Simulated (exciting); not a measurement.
# NbB2 (P6/mmm) in exciting: reference runs

Aim: a first look at NbB2 with PBE, on the cell as given.

Program: exciting sodium. These are calculated values, not measurements. Logs are shortened: lines on timing, memory, paths and dates and some standing lists are left out, and cuts for length are marked.

### Step 1. The crystal as given

The structure is hexagonal, space group P6/mmm (No. 191). The conventional cell has a = 3.086 Å, b = 3.086 Å, c = 3.306 Å, α = 90.00°, β = 90.00°, γ = 120.00°. Nb (site symmetry 6/mmm) is surrounded by 12 B at 2.43 Å. B (site symmetry -6m2) has 3 B at 1.78 Å as nearest neighbours.

### Step 2. Single point, PBE

Contents of input.xml:

```xml
<input>
  <title>NbB2</title>
  <structure speciespath="./" tshift="false">
    <crystal scale="1">
      <basevect>5.831694820595 0.000000000000 0.000000000000</basevect>
      <basevect>-2.915847410298 5.050395861794 0.000000000000</basevect>
      <basevect>0.000000000000 0.000000000000 6.247434568013</basevect>
    </crystal>
    <species speciesfile="Nb.xml" rmt="2.29">
      <atom coord="0.000000000000 0.000000000000 0.000000000000"/>
    </species>
    <species speciesfile="B.xml" rmt="1.45">
      <atom coord="0.666666666700 0.333333333300 0.500000000000"/>
      <atom coord="0.333333333300 0.666666666700 0.500000000000"/>
    </species>
  </structure>
  <groundstate do="fromscratch" ngridk="10 10 8" rgkmax="6.5" gmaxvr="14" lmaxapw="10" lmaxmat="10" lmaxvr="8" xctype="GGA_PBE" stype="Fermi Dirac" swidth="0.00183747" nempty="16" ValenceRelativity="iora*" epsengy="1e-06" epspot="1e-06" maxscl="80" tforce="true" outputlevel="normal"/>
</input>
```

Potentials or basis: all-electron LAPW+lo, shipped species files, valence relativity iora*.

Command:

```bash
> OMP_NUM_THREADS=1 exciting_smp
```

INFO.OUT:

```text
================================================================================
EXCITING SODIUM started
[... 10 lines left out ...]

 Lattice vectors (cartesian) :
      5.8316948206      0.0000000000      0.0000000000
     -2.9158474103      5.0503958618      0.0000000000
      0.0000000000      0.0000000000      6.2474345680

 Reciprocal lattice vectors (cartesian) :
      1.0774201155      0.6220487937     -0.0000000000
      0.0000000000      1.2440975874      0.0000000000
      0.0000000000     -0.0000000000      1.0057224672

 Unit cell volume                           :     184.0017381370
 Brillouin zone volume                      :       1.3480862515

 Species :    1 (Nb)
     parameters loaded from                 :    Nb.xml
     name                                   :    niobium
     nuclear charge                         :     -41.00000000
     electronic charge                      :      41.00000000
     atomic mass                            :  169357.97030000
     muffin-tin radius                      :       2.29000000
     # of radial points in muffin-tin       :     400

     atomic positions (lattice) :
       1 :   0.00000000  0.00000000  0.00000000

 Species :    2 (B)
     parameters loaded from                 :    B.xml
     name                                   :    boron
     nuclear charge                         :      -5.00000000
     electronic charge                      :       5.00000000
     atomic mass                            :   19707.24741000
     muffin-tin radius                      :       1.45000000
     # of radial points in muffin-tin       :     250

     atomic positions (lattice) :
       1 :   0.66666667  0.33333333  0.50000000
       2 :   0.33333333  0.66666667  0.50000000

 Total number of atoms per unit cell        :       3

 Spin treatment                             :    spin-unpolarised

 Number of Bravais lattice symmetries       :      24
 Number of crystal symmetries               :      24

 k-point grid                               :      10   10    8
 Total number of k-points                   :      70
[... 56 lines left out ...]
 Fermi energy                               :         0.55441986
 Kinetic energy                             :      4015.52480923
 Coulomb energy                             :     -7742.17099133
 Exchange energy                            :      -124.59262313
 Correlation energy                         :        -2.50206336
[... 280 lines left out ...]
 RMS change in effective potential (target) :  0.150211      ( 0.100000E-05)
 Absolute change in total energy   (target) :  0.239408      ( 0.100000E-05)
 Charge distance                   (target) :  0.251379E-02  ( 0.100000E-04)
 Abs. change in max-nonIBS-force   (target) :   0.00000      ( 0.500000E-04)

++++++++++++++++++++++++++++++++++++++++++++++++++++++++++++++++++++++++++++++++
[... 10 further cycles ...]
+ SCF iteration number :   21                                                  +
++++++++++++++++++++++++++++++++++++++++++++++++++++++++++++++++++++++++++++++++
 Total energy                               :     -3870.25430141
 _______________________________________________________________
 Fermi energy                               :         0.54296593
 Kinetic energy                             :      4003.73658709
 Coulomb energy                             :     -7746.62696317
 Exchange energy                            :      -124.84544191
 Correlation energy                         :        -2.51848342
[... 285 lines left out ...]
 RMS change in effective potential (target) :  0.153548E-07  ( 0.100000E-05)
 Absolute change in total energy   (target) :  0.258626E-06  ( 0.100000E-05)
 Charge distance                   (target) :  0.753085E-09  ( 0.100000E-04)
 Abs. change in max-nonIBS-force   (target) :   0.00000      ( 0.500000E-04)

++++++++++++++++++++++++++++++++++++++++++++++++++++++++++++++++++++++++++++++++
| Convergency criteria checked for the last 2 iterations                       +
| Convergence targets achieved. Performing final SCF iteration                 +
++++++++++++++++++++++++++++++++++++++++++++++++++++++++++++++++++++++++++++++++
 Total energy                               :     -3870.25290490
 _______________________________________________________________
 Fermi energy                               :         0.54296782
 Kinetic energy                             :      4003.73744592
 Coulomb energy                             :     -7746.62645377
 Exchange energy                            :      -124.84541430
 Correlation energy                         :        -2.51848274

 DOS at Fermi energy (states/Ha/cell)       :        34.34779492

 Electron charges :
     core                                   :        32.00000000
     core leakage                           :         0.00154184
     valence                                :        19.00000000
     interstitial                           :         6.00885851
     charge in muffin-tin spheres :
                  atom     1    Nb          :        38.49074681
                  atom     2     B          :         3.25019734
                  atom     3     B          :         3.25019734
     total charge in muffin-tins            :        44.99114149
     total charge                           :        51.00000000

++++++++++++++++++++++++++++++++++++++++++++++++++++++++++++++++++++++++++++++++
+ Self-consistent loop stopped                                                 +
++++++++++++++++++++++++++++++++++++++++++++++++++++++++++++++++++++++++++++++++
 STATE.OUT is written

--------------------------------------------------------------------------------
- Writing atomic positions and forces                                          -
--------------------------------------------------------------------------------

 Atomic positions (lattice) :
 atom     1  Nb  :     0.00000000    0.00000000    0.00000000
 atom     2   B  :     0.66666667    0.33333333    0.50000000
 atom     3   B  :     0.33333333    0.66666667    0.50000000

 Total atomic forces including IBS (cartesian) :
 atom     1  Nb  :     0.00000000   -0.00000000    0.00000000
 atom     2   B  :    -0.00000000    0.00000000    0.00000000
 atom     3   B  :    -0.00000000    0.00000000    0.00000000

 Atomic force components including IBS (cartesian) :
 atom     1  Nb  :     0.00000000   -0.00000000    0.00000000   HF force
                 :     0.00000000   -0.00000000    0.00000000   core correction
                 :    -0.00000000    0.00000000    0.00000000   IBS correction
 atom     2   B  :    -0.00000000   -0.00000000    0.00000000   HF force
                 :     0.00000000    0.00000000    0.00000000   core correction
                 :     0.00000000   -0.00000000    0.00000000   IBS correction
 atom     3   B  :     0.00000000    0.00000000    0.00000000   HF force
                 :    -0.00000000   -0.00000000    0.00000000   core correction
                 :    -0.00000000   -0.00000000    0.00000000   IBS correction

********************************************************************************
[... 7 lines left out ...]
| EXCITING SODIUM stopped                                                      =
================================================================================
```

WARNINGS.OUT:

```text
Inversion symmetry is present. Consider using input%groundstate%solver%type = "inversionsymmetry"
```

Run time: 5.4 min. Hardware: 1 thread of Intel Xeon Platinum 8375C at 2.90GHz (Ice Lake), shared host; peak memory 0.15 GiB.

What came out:

- Free energy: -105314.9565 eV
- Band gap on the k mesh: none (metal or under the smearing width)
- All electrons inside the program's atomic spheres: Nb 38.49; B 3.25 (radii Nb 2.29, B 1.45 bohr)

Caveat: the log's total energy holds no entropy term; the free energy is that total less TS from the occupations.
